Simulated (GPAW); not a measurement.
# GaP (F-43m) in GPAW: notebook

The runs below take GaP through equation of state, band structure, with PBE, WC, LDA.

Program: GPAW 26.7.0. These are calculated values, not measurements. Logs are shortened: lines on timing, memory, paths and dates and some standing lists are left out, and cuts for length are marked. The log counts tension as positive stress, the text compression.

**The experiment to reproduce.**

From “Stacking defects in GaP nanowires: Electronic structure and optical properties”, 2018, arxiv:1810.01194, for a bulk crystal of GaP at 10 K: band gap 2.34 eV (indirect).

How close the calculation comes is told below.

## Step 1: Starting point

Symmetry: F-43m, No. 216, cubic system. Conventional cell: a = 5.450 Å, b = 5.450 Å, c = 5.450 Å, α = 90.00°, β = 90.00°, γ = 90.00°. Ga (site symmetry -43m) has 4 P at 2.36 Å as nearest neighbours. P (site symmetry -43m) is surrounded by 4 Ga at 2.36 Å.

## Step 2: Equation of state, PBE

File run.py:

```python
from ase.eos import EquationOfState
from ase.io import Trajectory, read
from ase.units import GPa
from gpaw import GPAW

atoms = read('GaP.cif')

traj = Trajectory('eos.traj', 'w')
volumes, energies = [], []
for x in [0.94, 0.96, 0.98, 1.0, 1.02, 1.04, 1.06]:
    a = atoms.copy()
    a.set_cell(atoms.cell * x**(1 / 3), scale_atoms=True)
    calc = GPAW(mode='lcao',
                h=0.18,
                basis='szp(dzp)',
                xc='PBE',
                kpts={'size': (8, 8, 8), 'gamma': True},
                occupations={'name': 'fermi-dirac', 'width': 0.05},
                convergence={'density': 1e-05, 'energy': 1e-05},
                maxiter=150,
                txt=f'eos-{x:.2f}.txt')
    a.calc = calc
    energies.append(a.get_potential_energy(force_consistent=True))
    volumes.append(a.get_volume())
    calc.write(f'eos-{x:.2f}.gpw')
    traj.write(a)
    print(f'{x:.2f} {volumes[-1]:10.4f} A^3 {energies[-1]:14.6f} eV', flush=True)

v0, e0, B = EquationOfState(volumes, energies, eos='birchmurnaghan').fit()
print(f'V0 = {v0:.4f} A^3, E0 = {e0:.6f} eV, B0 = {B / GPa:.2f} GPa')
```

File GaP.cif:

```cif
data_GaP
_cell_length_a 3.85408551
_cell_length_b 3.85408551
_cell_length_c 3.85408551
_cell_angle_alpha 60.00000000
_cell_angle_beta 60.00000000
_cell_angle_gamma 60.00000000
_space_group_name_H-M_alt 'P1'
_space_group_name_Hall 'P 1'
_space_group_IT_number 1
loop_
_space_group_symop_operation_xyz
'x,y,z'
loop_
_atom_site_label
_atom_site_type_symbol
_atom_site_symmetry_multiplicity
_atom_site_Wyckoff_symbol
_atom_site_fract_x
_atom_site_fract_y
_atom_site_fract_z
_atom_site_occupancy
Ga1 Ga 1 a 0.0000000000 0.0000000000 0.0000000000 1
P1 P 1 a 0.7500000000 0.7500000000 0.7500000000 1
```

Potentials or basis: GPAW PAW data sets (gpaw-data 1.2.1), lcao:szp(dzp).

Started as:

```sh
$ OMP_NUM_THREADS=1 python run.py
```

The log of the run:

```text
__  _  _
 | _ |_)|_||  |
 |__||  | ||/\| - 26.7.0

Input parameters:
  mode=LCAO(),
  basis={'default': 'szp(dzp)'},
  convergence={'density': 1e-05, 'energy': 1e-05},
  h=0.18,
  kpts=MonkhorstPack(size=(8, 8, 8), gamma=True),
  maxiter=150,
  occupations=Occupations(name='fermi-dirac', width=0.05),
  xc=XC(name='PBE')

                       P

       Ga

Atoms  # Å, Bohr magnetons
|   | symbol |        x |        y |        z |    initial magnetic moments |
|---|--------|----------|----------|----------|-----------------------------|
| 0 |     Ga | 0.000000 | 0.000000 | 0.000000 | ( 0.0000,  0.0000,  0.0000) |
| 1 |      P | 5.663113 | 3.269600 | 2.311956 | ( 0.0000,  0.0000,  0.0000) |

Unit cell  # Å
| periodic |        x |        y |        z |  lengths |    angles |
|----------|----------|----------|----------|----------|-----------|
|      yes | 3.775409 | 0.000000 | 0.000000 | 3.775409 | 60.000000 |
|      yes | 1.887704 | 3.269600 | 0.000000 | 3.775409 | 60.000000 |
|      yes | 1.887704 | 1.089867 | 3.082608 | 3.775409 | 60.000000 |

Number of symmetries: 24
Symmetry operations  # r_c * U_cc + t_c -> r_c
|    | kind |            matrix            |
|----|------|------------------------------|
|  0 |  E   |  1, 0, 0,  0, 1, 0,  0, 0, 1 |
|  1 |  σ   |  1, 0, 0,  0, 0, 1,  0, 1, 0 |
|  2 |  σ   |  1, 0,-1,  0, 1,-1,  0, 0,-1 |
|  3 |  C3  |  1, 0,-1,  0, 0,-1,  0, 1,-1 |
|  4 |  C3  |  1,-1, 0,  0,-1, 1,  0,-1, 0 |
|  5 |  σ   |  1,-1, 0,  0,-1, 0,  0,-1, 1 |
|  6 |  σ   |  0, 1, 0,  1, 0, 0,  0, 0, 1 |
|  7 |  C3  |  0, 1, 0,  0, 0, 1,  1, 0, 0 |
|  8 |  C2  |  0, 1,-1,  1, 0,-1,  0, 0,-1 |
|  9 |  S4  |  0, 1,-1,  0, 0,-1,  1, 0,-1 |
| 10 |  C3  |  0, 0, 1,  1, 0, 0,  0, 1, 0 |
| 11 |  σ   |  0, 0, 1,  0, 1, 0,  1, 0, 0 |
| 12 |  S4  |  0, 0,-1,  1, 0,-1,  0, 1,-1 |
| 13 |  C3  |  0, 0,-1,  0, 1,-1,  1, 0,-1 |
| 14 |  S4  |  0,-1, 1,  1,-1, 0,  0,-1, 0 |
| 15 |  C2  |  0,-1, 1,  0,-1, 0,  1,-1, 0 |
| 16 |  C3  |  0,-1, 0,  1,-1, 0,  0,-1, 1 |
| 17 |  S4  |  0,-1, 0,  0,-1, 1,  1,-1, 0 |
| 18 |  S4  | -1, 1, 0, -1, 0, 1, -1, 0, 0 |
| 19 |  C3  | -1, 1, 0, -1, 0, 0, -1, 0, 1 |
| 20 |  C3  | -1, 0, 1, -1, 1, 0, -1, 0, 0 |
| 21 |  S4  | -1, 0, 1, -1, 0, 0, -1, 1, 0 |
| 22 |  σ   | -1, 0, 0, -1, 1, 0, -1, 0, 1 |
| 23 |  C2  | -1, 0, 0, -1, 0, 1, -1, 1, 0 |

BZ-sampling:
  Number of BZ points: 512
  Number of IBZ points: 29

  Monkhorst-Pack size: [8, 8, 8]
  Monkhorst-Pack shift: [0.0625, 0.0625, 0.0625]

K-points  # in reciprocal-cell coordinates
|     |                                coordinates |     weight |
|-----|--------------------------------------------|------------|
|   0 | (  0.00000000,   0.00000000,   0.00000000) | 0.00195312 |
|   1 | (  0.12500000,   0.12500000,   0.00000000) | 0.01171875 |
|   2 | (  0.12500000,   0.12500000,   0.12500000) | 0.01562500 |
|   3 | (  0.25000000,   0.12500000,   0.12500000) | 0.02343750 |
|   4 | (  0.25000000,   0.25000000,   0.00000000) | 0.01171875 |
|   5 | (  0.25000000,   0.25000000,   0.12500000) | 0.04687500 |
|   6 | (  0.25000000,   0.25000000,   0.25000000) | 0.01562500 |
|   7 | (  0.37500000,   0.25000000,  -0.37500000) | 0.04687500 |
|   8 | (  0.37500000,   0.25000000,   0.12500000) | 0.04687500 |
|   9 | (  0.37500000,   0.25000000,   0.25000000) | 0.04687500 |
| ... |                                            |            |
|  28 | (  0.50000000,   0.50000000,   0.50000000) | 0.00781250 |

basis functions: 18
Spin-components: 1 (collinear spins)
Bands:           8
Projectors:      10
Spin-degeneracy: 2
Datatype:        <class 'complex'>

Parallelization:
  kpt:    1
  domain: 1
  band:   1

Density:
  Valence electrons: 8.0
  Components: 1
  Grid points: [16 16 16]
  Charge: 0.0  # |e|

Potential:
  Grid points: [16 16 16]

species:
  Ga:
    name:    Gallium
    Z:       31.0
    valence: 3
    core:    28
    charge:  0.0  # [|e|]
    compensation charges:
      type: gauss
      rc: 0.37  # [Å]
      lmax: 2
    cutoffs:
      filter: 2.06  # [Å]
      core: 4.17  # [Å]
    projectors
    | kind |    occ | energy [eV] | rcut [Å] |
    |------|--------|-------------|----------|
    |   4s |  2.000 |      -8.945 |    1.164 |
    |   4p |  1.000 |      -2.580 |    1.164 |
    |    s |        |      18.266 |    1.164 |
    |    p |        |      24.631 |    1.164 |
    |    d |        |       0.000 |    1.164 |

    LCAO basis set for Ga:
      Name: szp(dzp)
      File: <dir>
      Number of radial functions: 3
      Number of spherical harmonics: 9
        l=0, rc=7.2656 Bohr: 4s-sz confined orbital
        l=1, rc=10.3438 Bohr: 4p-sz confined orbital
        l=2, rc=10.3438 Bohr: d-type Gaussian polarization
      Number of RI-basis functions 0

  P:
    name:    Phosphorus
    Z:       15.0
    valence: 5
    core:    10
    charge:  0.0  # [|e|]
    compensation charges:
      type: gauss
      rc: 0.30  # [Å]
      lmax: 2
    cutoffs:
      filter: 1.69  # [Å]
[... 72 lines left out ...]
|  2 |  σ   |  1, 0,-1,  0, 1,-1,  0, 0,-1 |
|  3 |  C3  |  1, 0,-1,  0, 0,-1,  0, 1,-1 |
|  4 |  C3  |  1,-1, 0,  0,-1, 1,  0,-1, 0 |
|  5 |  σ   |  1,-1, 0,  0,-1, 0,  0,-1, 1 |
|  6 |  σ   |  0, 1, 0,  1, 0, 0,  0, 0, 1 |
|  7 |  C3  |  0, 1, 0,  0, 0, 1,  1, 0, 0 |
|  8 |  C2  |  0, 1,-1,  1, 0,-1,  0, 0,-1 |
|  9 |  S4  |  0, 1,-1,  0, 0,-1,  1, 0,-1 |
| 10 |  C3  |  0, 0, 1,  1, 0, 0,  0, 1, 0 |
| 11 |  σ   |  0, 0, 1,  0, 1, 0,  1, 0, 0 |
| 12 |  S4  |  0, 0,-1,  1, 0,-1,  0, 1,-1 |
| 13 |  C3  |  0, 0,-1,  0, 1,-1,  1, 0,-1 |
| 14 |  S4  |  0,-1, 1,  1,-1, 0,  0,-1, 0 |
| 15 |  C2  |  0,-1, 1,  0,-1, 0,  1,-1, 0 |
| 16 |  C3  |  0,-1, 0,  1,-1, 0,  0,-1, 1 |
| 17 |  S4  |  0,-1, 0,  0,-1, 1,  1,-1, 0 |
| 18 |  S4  | -1, 1, 0, -1, 0, 1, -1, 0, 0 |
| 19 |  C3  | -1, 1, 0, -1, 0, 0, -1, 0, 1 |
| 20 |  C3  | -1, 0, 1, -1, 1, 0, -1, 0, 0 |
| 21 |  S4  | -1, 0, 1, -1, 0, 0, -1, 1, 0 |
| 22 |  σ   | -1, 0, 0, -1, 1, 0, -1, 0, 1 |
| 23 |  C2  | -1, 0, 0, -1, 0, 1, -1, 1, 0 |

BZ-sampling:
  Number of BZ points: 512
  Number of IBZ points: 29

  Monkhorst-Pack size: [8, 8, 8]
  Monkhorst-Pack shift: [0.0625, 0.0625, 0.0625]

K-points  # in reciprocal-cell coordinates
|     |                                coordinates |     weight |
|-----|--------------------------------------------|------------|
|   0 | (  0.00000000,   0.00000000,   0.00000000) | 0.00195312 |
|   1 | (  0.12500000,   0.12500000,   0.00000000) | 0.01171875 |
|   2 | (  0.12500000,   0.12500000,   0.12500000) | 0.01562500 |
|   3 | (  0.25000000,   0.12500000,   0.12500000) | 0.02343750 |
|   4 | (  0.25000000,   0.25000000,   0.00000000) | 0.01171875 |
|   5 | (  0.25000000,   0.25000000,   0.12500000) | 0.04687500 |
|   6 | (  0.25000000,   0.25000000,   0.25000000) | 0.01562500 |
|   7 | (  0.37500000,   0.25000000,  -0.37500000) | 0.04687500 |
|   8 | (  0.37500000,   0.25000000,   0.12500000) | 0.04687500 |
|   9 | (  0.37500000,   0.25000000,   0.25000000) | 0.04687500 |
| ... |                                            |            |
|  28 | (  0.50000000,   0.50000000,   0.50000000) | 0.00781250 |

basis functions: 18
Spin-components: 1 (collinear spins)
Bands:           8
Projectors:      10
Spin-degeneracy: 2
Datatype:        <class 'complex'>

Parallelization:
  kpt:    1
  domain: 1
  band:   1

Density:
  Valence electrons: 8.0
  Components: 1
  Grid points: [16 16 16]
  Charge: 0.0  # |e|

Potential:
  Grid points: [16 16 16]

species:
  Ga:
    name:    Gallium
    Z:       31.0
    valence: 3
    core:    28
    charge:  0.0  # [|e|]
    compensation charges:
      type: gauss
      rc: 0.37  # [Å]
      lmax: 2
    cutoffs:
      filter: 2.06  # [Å]
      core: 4.17  # [Å]
    projectors
    | kind |    occ | energy [eV] | rcut [Å] |
    |------|--------|-------------|----------|
    |   4s |  2.000 |      -8.945 |    1.164 |
    |   4p |  1.000 |      -2.580 |    1.164 |
    |    s |        |      18.266 |    1.164 |
    |    p |        |      24.631 |    1.164 |
    |    d |        |       0.000 |    1.164 |

    LCAO basis set for Ga:
      Name: szp(dzp)
      File: <dir>
      Number of radial functions: 3
      Number of spherical harmonics: 9
        l=0, rc=7.2656 Bohr: 4s-sz confined orbital
        l=1, rc=10.3438 Bohr: 4p-sz confined orbital
        l=2, rc=10.3438 Bohr: d-type Gaussian polarization
      Number of RI-basis functions 0

  P:
    name:    Phosphorus
    Z:       15.0
    valence: 5
    core:    10
    charge:  0.0  # [|e|]
    compensation charges:
      type: gauss
      rc: 0.30  # [Å]
      lmax: 2
    cutoffs:
      filter: 1.69  # [Å]
      core: 1.81  # [Å]
    projectors
    | kind |    occ | energy [eV] | rcut [Å] |
    |------|--------|-------------|----------|
    |   3s |  2.000 |     -13.968 |    0.953 |
    |   3p |  3.000 |      -5.506 |    0.953 |
    |    s |        |      13.244 |    0.953 |
    |    p |        |      21.705 |    0.953 |
    |    d |        |       0.000 |    0.953 |

    LCAO basis set for P:
      Name: szp(dzp)
      File: <dir>
      Number of radial functions: 3
      Number of spherical harmonics: 9
        l=0, rc=6.0938 Bohr: 3s-sz confined orbital
        l=1, rc=7.7031 Bohr: 3p-sz confined orbital
        l=2, rc=7.7031 Bohr: d-type Gaussian polarization
      Number of RI-basis functions 0

Reference energy: -62187.585188  # eV

eigensolver:
  <gpaw.new.lcao.eigensolver.LCAOEigensolver object>
density mixing:
  MSR1-Mixer
  Pratt-step length: 0.05
  Maximum mixing coefficient: 0.75
  Old densities: 10
  SVD Regularization: 0.005
  Good broyden scale: 1.0
  Trust region scale: 1.0
  Backstep threshold: 4.0
  History deletion threshold: 6.0
  Fourier metric: weight=20.0, sigma=0.015

occupation numbers:
  Fermi-Dirac:
    width: 0.0500  # eV

FastPoissonSolver using
    Stencil: 12*3+1=37 point O(h^6) finite-difference Laplacian
    FFT axes: [np.int64(0), np.int64(1), np.int64(2)]
    FST axes: []

xc functional:
  name: PBE with 2 nearest neighbor stencil
interpolation: tri-quintic # 5. degree polynomial

convergence criteria:
- Maximum integral of absolute [dens]ity change: 1e-05 electrons / valence electron
- Maximum [total energy] change in last 3 cyles: 1e-05 eV / valence electron
- Maximum integral of absolute [eigenst]ate change: 4e-08 eV^2 / valence electron
maximum number of iterations: 150

SCF iterations
|iter     | |      energy | eigst |  dens |
|---------|-|-------------|-------|-------|
|iter:   1| |   -8.379198 |      c|       |
|iter:   2| |   -8.362777 |      c| -0.98 |
|iter:   3| |   -8.301184 |      c| -1.00 |
|iter:   4| |   -8.302227 |      c| -1.61 |
|iter:   5| |   -8.302298 |      c| -2.15 |
|iter:   6| |   -8.302297c|      c| -3.72 |
|iter:   7| |   -8.302297c|      c| -4.23 |
|iter:   8| |   -8.302297c|      c| -5.76c|

Converged in 8 steps
Energy contributions relative to reference atoms: (reference = -62187.585188)

Energy contributions:
  Kinetic:          27.661581
  Coulomb:         -23.636739
  Zero:              0.076559
  External:          0.000000
  Xc:              -12.403698
  Entropy:          -0.000000
  Spinorbit:         0.000000
  ----------------------------
  Free energy:      -8.302297
  Extrapolated:     -8.302297

dipole moment: (-14.477631, -8.358664, -5.910468)  # |e|*Ang

Fermi level: 6.347
Eigenvalues  # (at kpt = [0.000, 0.000, 0.000])
| band index |      eig [eV] | occ [0-2] |
|------------|---------------|-----------|
|          0 |        -7.514 |     2.000 |
|          1 |         5.448 |     2.000 |
|          2 |         5.448 |     2.000 |
|          3 |         5.448 |     2.000 |
|          4 |         7.923 |     0.000 |
|          5 |         9.631 |     0.000 |
|          6 |         9.631 |     0.000 |
|          7 |         9.631 |     0.000 |

Gap: 1.843 eV
Transition (v -> c):
  (s=0, k=0, n=3, [0.00, 0.00, 0.00]) -> (s=0, k=12, n=4, [0.38, 0.38, 0.00])
Direct/indirect transitions are different
Direct gap: 2.475 eV
Transition at: (s=0, k=0, n=3, [0.00, 0.00, 0.00])
# Writing to eos-0.94.gpw (mode='')
```

It took 2.9 min on 1 thread of AMD EPYC 9R14 (Zen 4), shared host; peak memory 0.19 GiB.

The run converged, but some of its settings lie outside the range that counts as converged, so its numbers aren't taken as properties of the crystal.

Results:

```yaml
Equilibrium_volume: "21.82 Å³/atom (rough: see the caveat)"
Bulk_modulus: 71 GPa (rough)
```

Caveat: the data sets keep Ga 3d, Li 1s and Be 1s frozen, and some such compounds lay over 1.5 % in volume off other programs; the minimum lies near or beyond the end of the volumes run; the basis of atomic orbitals isn't converged, which shifts pressures, moduli and gaps.

(Continued in part 2 of 2.)
